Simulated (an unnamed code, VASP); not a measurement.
# Cross-check of Al36CuN36 (start site: Cu_i (void)) between VASP and the unnamed code

One calculation is typed for both programs; each brings its own data sets. How far apart do they land? The cell is taken from a series of runs on this material, whose earlier steps may have relaxed, scaled, displaced or heated it; both programs get it as it stands.

Program: the unnamed code. Level of theory: plane waves, with VASP 6.6.1 beside it; r2SCAN. Results are calculated unless marked as measured.

## (1) The starting structure

The cell holds 73 atoms: 36 Al, 36 N and 1 Cu. Its edges and angles: a = 9.320 Å, b = 9.320 Å, c = 9.956 Å, α = 90.0°, β = 90.0°, γ = 120.0°. It derives from AlN (AlN (P6_3mc)). Nearest the centre at fractional (0.667, 0.667, 0.345): Cu73 at 0.45 Å, Al17 at 2.04 Å, Al33 at 2.04 Å, Al21 at 2.04 Å, N53 at 2.13 Å, N69 at 2.13 Å, N57 at 2.13 Å, N66 at 2.49 Å.

As a file:

```
Al N Cu
1.0
     9.31957    0.00000    0.00000
    -4.65978    8.07098    0.00000
     0.00000    0.00000    9.95648
Al N Cu
36 36 1
Direct
  0.22245 0.11132 0.24913
  0.11163 0.22208 0.49849
  0.22223 0.11147 0.75101
  0.11101 0.22267 0.00031
  0.22114 0.44409 0.24721
  0.11153 0.55682 0.49845
  0.21880 0.44303 0.75077
  0.11089 0.55559 0.00026
  0.22235 0.77820 0.24904
  0.11544 0.89143 0.50151
  0.22226 0.77793 0.75100
  0.11121 0.88925 0.99954
  0.55549 0.11129 0.24903
  0.44232 0.21825 0.50154
  0.55578 0.11146 0.75102
  0.44445 0.22245 0.99953
  0.55742 0.44858 0.24154
  0.42975 0.54837 0.50941
  0.55447 0.44252 0.74961
  0.44187 0.55461 0.99390
  0.55757 0.77600 0.24147
  0.44243 0.89113 0.50131
  0.55448 0.77921 0.74952
  0.44438 0.88927 0.99961
  0.88954 0.11254 0.24719
  0.77688 0.22226 0.49843
  0.89068 0.11493 0.75075
  0.77808 0.22269 0.00026
  0.88948 0.44429 0.24712
  0.78481 0.54885 0.50935
  0.89066 0.44301 0.75075
  0.77909 0.55471 0.99395
  0.88518 0.77636 0.24160
  0.78528 0.90394 0.50938
  0.89120 0.77927 0.74959
  0.77902 0.89181 0.99392
  0.22233 0.11140 0.44010
  0.11144 0.22220 0.19055
  0.22183 0.11188 0.94076
  0.11156 0.22215 0.68881
  0.21872 0.44329 0.43900
  0.11137 0.55578 0.19046
  0.21879 0.44332 0.93829
  0.11155 0.55615 0.68875
  0.22225 0.77863 0.44001
  0.11123 0.88892 0.18961
  0.22176 0.77767 0.94076
  0.11333 0.88997 0.69170
  0.55502 0.11134 0.44000
  0.44487 0.22252 0.18960
  0.55599 0.11183 0.94079
  0.44370 0.22037 0.69174
  0.55015 0.43611 0.44814
  0.43487 0.55069 0.18024
  0.55497 0.44402 0.93861
  0.44223 0.55449 0.69506
  0.55127 0.78227 0.44808
  0.44475 0.88887 0.18975
  0.55486 0.77876 0.93854
  0.44369 0.89006 0.69152
  0.89040 0.11502 0.43898
  0.77794 0.22238 0.19046
  0.89039 0.11488 0.93825
  0.77753 0.22219 0.68872
  0.89018 0.44360 0.43893
  0.78283 0.55114 0.18035
  0.89028 0.44328 0.93827
  0.77919 0.55455 0.69499
  0.89760 0.78367 0.44814
  0.78286 0.89877 0.18028
  0.88967 0.77880 0.93857
  0.77921 0.89150 0.69504
  0.66678 0.66687 0.39024
```

## (2) the unnamed code: single point, r2SCAN

The unnamed code runs on its PAW soft_1 files.

A single point takes one fixed geometry, so differences don't come from the geometry; what else differs is listed under the comparison.

input.yaml reads:

```yaml
crystal:
  checkpoint: "../q0_M1.relax.run"
  host: checkpoint
basis:
  ecutwfc: 500
  xc_grid: 2
hamiltonian:
  xc: r2scan
  pseudopotentials: { kind: paw, paw: { folder: soft_1 } }
kpoints:
  mp_grid: { grid: [2, 2, 2], shift: [0.5, 0.5, 0.5] }
magnetization:
  spin_polarized: true
  initial_magnetization: 1
  spin_locking: { lock_magnetization: hard }
scf:
  occupations: { method: fermi_dirac, width: 0.01 }
  max_iter: 60
output:
  forces: true
  eigenvalues: true
  charged_corrections:
    epsilon: [4.49, 4.49, 4.72]
    static_epsilon: [8.15, 8.15, 9.65]
    defect_position: [0.666667, 0.666667, 0.345]
  eigenstates: { localisation: true }
  populations: true
  efg: {}
  band_densities: [{ bands: [v1, v1] }, { bands: [c1, c1] }]
  write_density: true
  write_potential: true
  volumetric_format: npy
checkpoint:
  read: "../q0_M1.relax.run"
  write: "../q0_M1.point.run"
  compress: false
  write_wavefunctions: false
  write_every: 100000
```

The run is started by

```console
$ dft run input.yaml --threads 4 --pin off --max-ram 7536MiB --backend cpu --events-out ev --progress --plain --runs-dir out
```

Numbers of over 12 decimals in the logs are rounded to 6 here.

Log:

```text
Warning: This run holds its total moment fixed (magnetization.spin_locking.lock_magnetization: hard) and mixes its density by anderson or broyden (scf.mixing.algorithm, typed or taken by auto). Slabs with a fixed moment have converged under broyden above another state at the same moment, at the default mixing steps and at smaller ones, and under scf.lower_state_search: standard, light or off a state that such a mixer [...]
crystal.checkpoint: the structure is that of <dir>, a `relax` run, at its step 8: its result, under r2scan at a charge of 0 e; 73 atoms read, 0 with a starting moment; crystal.structure_sha256 for this input is
Engine: dft, aarch64-unknown-linux-gnu
Pseudopotentials: kind: paw
Pseudopotential: Al, paw, valence charge 3, recommended cutoff 500 eV (meta_gga), soft_1/Al.paw
Pseudopotential: N, paw, valence charge 5, recommended cutoff 500 eV (meta_gga), soft_1/N.paw
Pseudopotential: Cu, paw, valence charge 19, recommended cutoff 500 eV (meta_gga), soft_1/Cu.paw
Functional definition: r2SCAN
  parameter k0 = 0.174
  parameter k1 = 0.065
  parameter a1 = 4.9479
  exchange = r2scan_x(k0 = k0, k1 = k1, a1 = a1)
  correlation = r2scan_c
Crystal: 73 atoms, lattice volume = 748.907 Å³
Basis set: ecut = 500 eV, 18913 PW (Γ), exchange–correlation on 144×144×150 points (8 copies of the dense FFT grid, shifted against one another)
Bands: 227, of which v1, the nominal top of the filled ones, is band 154 counted from 1 (153 counted from 0)
Symmetry: 1 space group operations
Space group: P1 (ITA 1), of the structure as read, at distance tolerance 9.1e-5 Å
Magnetic group: BNS 1.1 (UNI 1), of the structure as read, at distance tolerance 9.1e-5 Å
k-points: 4 of 8 (time reversal used)
Non-local potential: Al, projectors of the file, l = 0: 2, l = 1: 2, l = 2: 1
Non-local potential: N, projectors of the file, l = 0: 2, l = 1: 2, l = 2: 1
Non-local potential: Cu, projectors of the file, l = 0: 3, l = 1: 2, l = 2: 3, l = 3: 1
PAW form: soft (Blöchl's): semilocal exchange-correlation on the pseudo side does not see the compensation charge
PAW frozen core: Al, regenerated for the run's functional (the file was generated under x = pbe(κ = 0.804, μ = 0.219515), c = pbe(β = 0.066725))
PAW frozen core: N, regenerated for the run's functional (the file was generated under x = pbe(κ = 0.804, μ = 0.219515), c = pbe(β = 0.066725))
PAW frozen core: Cu, regenerated for the run's functional (the file was generated under x = pbe(κ = 0.804, μ = 0.219515), c = pbe(β = 0.066725))
PAW one-centre angular grid: Al, 302 points (default); XC on 160 Gauss nodes
PAW one-centre angular grid: N, 302 points (default); XC on 160 Gauss nodes
PAW one-centre angular grid: Cu, 590 points (default); XC on 160 Gauss nodes
Initial density: read from a saved state, or passed on in memory by an earlier SCF of this step, an earlier step, the calling program or the single point that the run made first
Stability of the state it starts from, as read at its close in the collinear treatment: not read, because the mixer in use, unlike msr1, does not test its closes by its own steps (another_mixer); its run was given moments
Starting moments: Σ|m| = 1 μB on 73 of 73 sites; this step starts from the density that it was given
Initial wavefunctions: pseudopotential atomic-orbital guess — the wavefunctions supplied were not used: k-point sampling differs
Functional: x = r2scan, c = r2scan; τ floored in thin density (d = 2e-4 eV/Å³)
iter 1 solved again at ethr=4.64e-6 eV; its pass at ethr=3.10e-3 eV (dr2=1.43e-2 eV) is discarded
SCF iter   1: F=—  HF=-40049.351046 eV  |F-HF|=—  |Δ(HF+E_count)|=         —  Δρ=7.95e-4 (↑7.78e-4 ↓7.95e-4)  dr2=1.20e-2  dr2_τ=2.28e-4  dr2_m=5.61e-5  M=1.000 μB ∫|m|=1.156 μB  β_m=1.20  ethr=4.64e-6  ⟨swp⟩=10.5  Hψ=13186  notcnv=0  defer=1
preconditioner: auto → Resta (q_TF=auto, 2.351 Å⁻¹)  ε∞=3.8  [insulator: Δε(μ)=1.553 eV  Ē_g=14.087 eV  σ=0.010 eV  W_gap=1.00  n_scr=162 (ndim 8)  ℏωp=23.5 eV  f_vac=0.000  D(μ)=0.00/eV (n_scr^D=0)  ε∞_Penn≈3.8]
spin=Collinear: Resta preconditioning applied to the charge; magnetization (m = ρ↑ − ρ↓) channel mixes plain (no charge-response kernel on spin).
SCF iter   2: F=—  HF=-40049.350434 eV  |F-HF|=—  |Δ(HF+E_count)|=   6.11e-4  Δρ=5.16e-4 (↑5.14e-4 ↓5.16e-4)  dr2=4.29e-3  dr2_τ=3.58e-5  dr2_m=1.56e-6  M=1.000 μB ∫|m|=1.155 μB  β_m=1.20  ethr=3.92e-6  ⟨swp⟩=2.8  Hψ=2843  notcnv=0  defer=4  κ⁻¹=1.0e0(r=1)
[...]
k-point 2 ↑: bands = [... 150 lower, 7.1107, 7.5886, 7.6978, 11.0911, 12.7153, 13.0527, 13.2681, 13.3328, ... 69 higher]
  k-point 3 ↓: bands = [... 150 lower, 7.1715, 7.6479, 7.7546, 12.2185, 12.7801, 13.0156, 13.2812, 13.3501, ... 69 higher]
--- Löwdin populations: 73 sites ---
  site symbol       q [e]    m [muB]
     0     Al      1.8604     0.0009
     1     Al      1.8588     0.0002
     2      N      6.0712    -0.0001
     3      N      6.0729     0.0018
     4     Al      1.8621     0.0013
     5     Al      1.8573     0.0001
     6      N      6.0691     0.0006
     7      N      6.0672     0.0005
     8     Al      1.8600     0.0067
     9     Al      1.8590     0.0002
    10      N      6.0748     0.0008
    11      N      6.0729     0.0019
    12     Al      1.8663     0.0015
    13     Al      1.8574     0.0001
    14      N      6.0761     0.0067
    15      N      6.0673     0.0006
    16     Al      1.8606     0.0009
    17     Al      1.8701     0.0080
    18      N      6.0710    -0.0001
    19      N      6.0681     0.0036
    20     Al      1.8621     0.0013
    21     Al      1.8638     0.0015
    22      N      6.0691     0.0007
    23      N      6.0733     0.0054
[...]
65     Al      1.9506     0.0107
    66      N      6.0372     0.0392
    67      N      6.0681     0.0677
    68     Al      1.8553     0.0008
    69     Al      1.8610     0.0057
    70      N      6.0723    -0.0005
    71      N      6.0746    -0.0002
    72     Cu     18.1783     0.1290
  spilling = 0.008538 (of n_electrons = 307.000000)
--- Band densities, each state counted as filled ---
  window                                       electrons  max residual (eV)  cut levels
  bands: [v1, v1]                    1.000000 + 1.000000             4.4e-4           0
  bands: [c1, c1]                    1.000000 + 1.000000             2.3e-4           0
```

Elapsed: 3.8 min, on 4 threads of Arm Neoverse V1, shared host; peak memory 4.8 GiB.

## (3) VASP: single point, r2SCAN

The same cell, functional, mesh and smearing now go to VASP, with its own data sets.

Lines of VASP's logs that name or quote its potential files are left out.

INCAR reads:

```
SYSTEM = Al36CuN36
PREC = Accurate
ENCUT = 580
EDIFF = 1E-06
NELM = 200
ISMEAR = -1
SIGMA = 0.01
LREAL = Auto
ALGO = Normal
METAGGA = R2SCAN
LASPH = .TRUE.
NBANDS = 200
ISPIN = 2
MAGMOM = 0 0 0 -0 0 0 0 -0 0 0 0 0 0 0 0 0 0.01 0 0 0 0.01 0 0 0 0 0 0 -0 0 0 0 0 0.01 0 0 0 -0 0 0 0 0 0 0.01 0 -0 0 0 0 -0 0 0 0 0.03 0.05 -0 0 0.03 0 -0 0 0 0 0.01 0 0 0.06 0.01 0 0.03 0.05 -0 0 0.03
LMAXMIX = 4
LORBIT = 11
LWAVE = .FALSE.
LCHARG = .FALSE.
ISIF = 2
ISYM = 0
NUPDOWN = 1
GGA_COMPAT = .FALSE.
LMIXTAU = .TRUE.
KPAR = 4
```

POSCAR reads:

```
Al36CuN36
1.0
    9.3195655359      0.0000000860      0.0000000000
   -4.6597828424      8.0709804634      0.0000000000
    0.0000000000      0.0000000000      9.9564777190
Al N Cu
36 36 1
Direct
    0.2224463620      0.1113244812      0.2491343781
    0.1116255282      0.2220839613      0.4984918128
    0.2222250171      0.1114746447      0.7510129588
    0.1110083177      0.2226728490      0.0003123578
    0.2211425660      0.4440888021      0.2472129175
    0.1115329558      0.5568187510      0.4984516795
    0.2187958197      0.4430288037      0.7507692375
    0.1108905196      0.5555863686      0.0002623862
    0.2223456796      0.7781953753      0.2490379577
    0.1154410751      0.8914296752      0.5015065742
    0.2222581003      0.7779262429      0.7509975028
    0.1112123140      0.8892512050      0.9995376743
    0.5554899136      0.1112947389      0.2490281401
    0.4423190866      0.2182472113      0.5015374604
    0.5557780297      0.1114642108      0.7510215058
    0.4444539574      0.2224461887      0.9995272130
    0.5574249999      0.4485813549      0.2415370570
    0.4297504790      0.5483679704      0.5094122685
    0.5544733129      0.4425193830      0.7496077390
    0.4418685757      0.5546067624      0.9939014460
    0.5575682354      0.7759968076      0.2414694528
    0.4424331718      0.8911343812      0.5013148660
    0.5544795055      0.7792140600      0.7495222992
    0.4443778704      0.8892716848      0.9996077747
    0.8895432100      0.1125394551      0.2471902869
    0.7768809589      0.2222551445      0.4984278060
    0.8906809779      0.1149299331      0.7507485039
    0.7780833359      0.2226941807      0.0002557318
    0.8894793458      0.4442891533      0.2471237958
    0.7848142552      0.5488531995      0.5093542281
    0.8906578739      0.4430118792      0.7507450721
    0.7790886437      0.5547142477      0.9939517750
    0.8851770393      0.7763647508      0.2415980591
    0.7852768642      0.9039362893      0.5093829699
    0.8911967307      0.7792712105      0.7495866836
    0.7790235589      0.8918136874      0.9939168653
    0.2223266320      0.1114032769      0.4401022713
    0.1114447954      0.2222004477      0.1905504747
    0.2218316257      0.1118832704      0.9407601483
    0.1115565602      0.2221486867      0.6888078402
    0.2187190784      0.4432901457      0.4390037131
    0.1113729225      0.5557758944      0.1904642555
    0.2187944744      0.4433219060      0.9382887281
    0.1115517284      0.5561516495      0.6887523021
    0.2222506081      0.7786347640      0.4400116941
    0.1112277803      0.8889186282      0.1896064992
    0.2217601416      0.7776653830      0.9407568029
    0.1133280525      0.8899697463      0.6917047696
    0.5550230757      0.1113387045      0.4400035546
    0.4448697682      0.2225167412      0.1896042579
    0.5559910740      0.1118349683      0.9407863415
    0.4436975653      0.2203691057      0.6917383850
    0.5501536439      0.4361113688      0.4481433071
    0.4348658015      0.5506870726      0.1802354263
    0.5549708700      0.4440233302      0.9386069884
    0.4422312286      0.5544871324      0.6950563367
    0.5512733126      0.7822671433      0.4480770481
    0.4447482058      0.8888655062      0.1897519373
    0.5548619958      0.7787626671      0.9385391148
    0.4436943116      0.8900577352      0.6915169136
    0.8903961904      0.1150205494      0.4389839224
    0.7779372978      0.2223753472      0.1904587335
    0.8903915976      0.1148769021      0.9382544133
    0.7775296528      0.2221900307      0.6887219279
    0.8901841597      0.4436018623      0.4389270852
    0.7828261392      0.5511406480      0.1803511731
    0.8902842735      0.4432834892      0.9382652101
    0.7791937920      0.5545486223      0.6949891300
    0.8976038044      0.7836681248      0.4481388575
    0.7828550904      0.8987651322      0.1802753939
    0.8896742115      0.7787951509      0.9385741392
    0.7792096166      0.8914952648      0.6950381565
    0.6667754112      0.6668680179      0.3902431149
```

KPOINTS reads:

```
Points of the shifted mesh
8
Reciprocal
 0.2500000000  0.2500000000  0.2500000000 1
 0.2500000000  0.2500000000  0.7500000000 1
 0.2500000000  0.7500000000  0.2500000000 1
 0.2500000000  0.7500000000  0.7500000000 1
 0.7500000000  0.2500000000  0.2500000000 1
 0.7500000000  0.2500000000  0.7500000000 1
 0.7500000000  0.7500000000  0.2500000000 1
 0.7500000000  0.7500000000  0.7500000000 1
```

Potentials, in the order of the species: Al, N and Cu (PBE family, release 64).

The run is started by

```console
$ mpirun -np 8 vasp_std
```

Log:

```text
[banner, memory and clock lines left out]
running    8 mpi-ranks, on    1 nodes
[...]
|                                                                             |
|           W    W    AA    RRRRR   N    N  II  N    N   GGGG   !!!           |
|           W    W   A  A   R    R  NN   N  II  NN   N  G    G  !!!           |
|           W    W  A    A  R    R  N N  N  II  N N  N  G       !!!           |
|           W WW W  AAAAAA  RRRRR   N  N N  II  N  N N  G  GGG   !            |
|           WW  WW  A    A  R   R   N   NN  II  N   NN  G    G                |
|           W    W  A    A  R    R  N    N  II  N    N   GGGG   !!!           |
|                                                                             |
|     For optimal performance we recommend to set                             |
|       NCORE = 2 up to number-of-cores-per-socket                            |
|     NCORE specifies how many cores store one orbital (NPAR=cpu/NCORE).      |
|     This setting can greatly improve the performance of VASP for DFT.       |
[...]
|                                                                             |
|     You enforced a specific xc type in the INCAR file but a different       |
|     [... a line on the potential file left out ...]
|     I HOPE YOU KNOW WHAT YOU ARE DOING!                                     |
|                                                                             |

 LDA part: xc-table for (None), standard interpolation
 POSCAR, INCAR and KPOINTS ok, starting setup
[...]
entering main loop
       N       E                     dE             d eps       ncg     rms          rms(c)
DAV:   1     0.181590996092E+04    0.18159E+04   -0.14679E+05  6400   0.157E+03
DAV:   2    -0.561707080038E+03   -0.23776E+04   -0.22074E+04  7696   0.354E+02
DAV:   3    -0.840543409914E+03   -0.27884E+03   -0.27312E+03  7792   0.135E+02
DAV:   4    -0.854159558723E+03   -0.13616E+02   -0.13538E+02  9384   0.351E+01
[...]
DAV:  26    -0.695619760753E+03    0.39941E-05   -0.27715E-06  5104   0.153E-02    0.181E-02
DAV:  27    -0.695619759661E+03    0.10920E-05   -0.21274E-05  9824   0.205E-02    0.313E-03
DAV:  28    -0.695619760547E+03   -0.88637E-06   -0.13580E-06  3784   0.602E-03
   1 F= -.69561976E+03 E0= -.69561976E+03  d E =-.217509E-12  mag=     1.0000
```

Parts of OUTCAR (step 3):

```text
  FREE ENERGIE OF THE ION-ELECTRON SYSTEM (eV)
  ---------------------------------------------------
  free  energy   TOTEN  =      -695.6197605471 eV

  energy  without entropy=     -695.6197605471  energy(sigma->0) =     -695.61976055

 magnetization (x)
# of ion       s       p       d       tot
------------------------------------------
    1       -0.000   0.000   0.000   0.000
    2        0.000   0.000   0.000   0.000
    3        0.000   0.000   0.000   0.000
    4       -0.000  -0.000   0.000  -0.000
    5        0.001   0.001   0.000   0.002
    6        0.000   0.000   0.000   0.000
    7        0.000   0.000   0.000   0.001
    8       -0.000  -0.000   0.000  -0.000
    9       -0.000   0.000   0.000   0.000
   10        0.002   0.002   0.000   0.004
   11        0.000   0.000   0.000   0.000
   12        0.000   0.000   0.000   0.000
   13       -0.000   0.000   0.000   0.000
[...]
--------------------------------------------------
tot          0.177   0.418  -0.028   0.567
```

The magnetic state follows from one typed start and may not be the lowest.

## (4) Comparison

Known differences besides the potentials themselves: VASP starts from the moments at which the unnamed code ended; VASP keeps PBE cores, the unnamed code makes them for the functional; the data sets hold 307 valence electrons in the unnamed code (on its PAW soft_1 files) and 299 in VASP; the cutoff is 500 eV in the unnamed code and 580 eV in VASP (PREC = Accurate, projectors in real space); site moments are counted in spheres of each program's own size. Total energies have different zeros and are not compared.

Both answers:

```
                             quantity  unnamed  VASP  difference
total moment, fixed by the input (μB)    1.00  1.00        0.00
                  moment on Cu73 (μB)    0.03  0.22       -0.19
                   moment on N66 (μB)    0.06  0.05        0.00
                   moment on N54 (μB)    0.05  0.05        0.00
                   moment on N70 (μB)    0.05  0.05        0.00
```

Forces on 7 of the 73 atoms, those with the largest forces and the largest differences (eV/Å; atoms numbered as in POSCAR):

```
atom        unnamed x, y, z           VASP x, y, z
 N46   -0.054, 0.027, 0.031   -0.048, 0.030, 0.029
 N50   -0.053, 0.031, 0.030   -0.053, 0.025, 0.029
 N53   0.091, -0.002, 0.037   0.092, -0.041, 0.054
 N59   0.052, -0.027, 0.025   0.053, -0.027, 0.024
 N68   -0.049, 0.026, 0.023   -0.049, 0.026, 0.032
 N69   0.040, -0.090, 0.033   0.075, -0.070, 0.050
Cu73  -0.011, 0.011, -0.034  -0.010, 0.011, -0.087
```

The forces differ by 7.3 meV/Å r.m.s., which is 24.8 % of the r.m.s. force of 0.029 eV/Å (both taken over all components). The two runs ended with unlike total or site moments, perhaps in different magnetic states; the other differences may follow from that, so they don't measure the programs' precision.

## (5) Outcome

```json
{
 "difference in moment on Cu73 (single point, r2SCAN)": "-0.19 μB"
}
```

The difference in moment on Cu73 is -0.19 μB (single point, r2SCAN). The data sets hold unlike numbers of valence electrons (307 in the unnamed code and 299 in VASP), so part of the differences may come from the potentials. The runs of the single point, r2SCAN pair ended with unlike moments, so it says little about numerical agreement. What causes the difference of the single point, r2SCAN pair stays open here. How closely two codes agree says nothing of how well the functional describes the real material.

[Lines on the potential files, build, host, timing and source positions are cut from VASP's logs without a mark.]

[Logs are printed without paths, hosts, clocks, repeated set-up lines and the standing remarks that a program may print on its own settings, such as how far it seeks lower states.]

[Hosts, paths, dates, database ids (printed as entryN), source tags and the programs' standing remarks are cut or masked in the printed files.]

[VASP runs that did not converge can be left out without a line of their own.]
